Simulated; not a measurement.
**Be on a Ga site in Ga2O3, calculated**

All numbers are calculated (PBE, collinear spin where a state has unpaired electrons to hold, no spin-orbit coupling; PAW set soft_2, 420 eV, k-mesh 2×2×2 shifted by half a step), not measured.

The relaxed host crystal (Kohn–Sham gap 2.01 eV over the whole zone):

```
Ga O
1.0
     6.22706   -1.54163    0.00623
     6.22706    1.54163    0.00623
    -1.39797    0.00000    5.70892
Ga O
4 6
Direct
  0.34150 0.34150 0.68582
  0.65850 0.65850 0.31418
  0.91007 0.91007 0.20527
  0.08993 0.08993 0.79473
  0.50397 0.50397 0.74331
  0.49603 0.49603 0.25669
  0.82630 0.82630 0.43566
  0.17370 0.17370 0.56434
  0.16351 0.16351 0.10920
  0.83649 0.83649 0.89080
```

Supercell of 40 atoms, rows of the matrix [[0,-1,-1],[-2,1,0],[-2,2,-1]] times the cell vectors; Be on a Ga site at (0.341, 0.341, 0.686) in fractions of the cell above. Atoms are relaxed at the host's cell; charged cells sit in a uniform background.

Task: How does the lattice relax around the defect, and where do the electrons go?

Result: Nearest atoms to the Be atom: in the perfect crystal O 1.97 Å, O 1.97 Å, O 1.97 Å, O 2.04 Å, O 2.11 Å, O 2.11 Å; charge 0: O 1.61 Å, O 1.61 Å, O 1.65 Å, O 2.52 Å, O 2.69 Å, O 2.69 Å; charge -1: O 1.62 Å, O 1.62 Å, O 1.69 Å, O 2.38 Å, O 2.65 Å, O 2.67 Å.

```json
{"charge": "0", "moment of the cell (μB)": "1.00", "moment on Be (μB)": "0.00", "gap of the cell on the mesh (eV)": "0.11", "carriers": "in a band of the host or near its edge"}
{"charge": "-1", "moment of the cell (μB)": "0.00", "moment on Be (μB)": "0.00", "gap of the cell on the mesh (eV)": "2.74", "carriers": "none in the bands"}
```

On this mesh the host's own supercell has a gap of 2.96 eV.

At charge 0 a carrier lies in a band of the host or at its edge (levels aligned by the semicore states), so it isn't shown to be bound to the defect (semilocal functionals spread carriers too far and can miss a bound one), and no level is taken from that state. At charge 0 one O atom holds 0.38 μB, more than any other, so the carrier is partly trapped there.

No formation energy is given, since the neutral cell holds a carrier in a band.

Caveats: semilocal functionals make gaps too small, which shifts levels too; small supercell, so energies and levels can be off by tenths of an eV; only one start was made, so other minima are possible.

Run times: 6 of the runs behind this needed 5.7 s to 6.1 min of wall time each (median 38 s), on 8 threads of Arm Neoverse V2. Of these: PBE single point (40 atoms), 5.7 s; PBE cell relaxation (10 atoms), 33 s; PBE relaxation (2 runs, 40 atoms), 43 s to 6.1 min each; PBE phonon run, 3.7 min. Launch command: `dft run input.yaml --threads 8 --pin off --max-ram 16384MiB --backend cpu --events-out ev --progress --plain --runs-dir out`. The times give a sense of scale, and aren't a controlled comparison. The machines were shared with other jobs. The program was a development build.
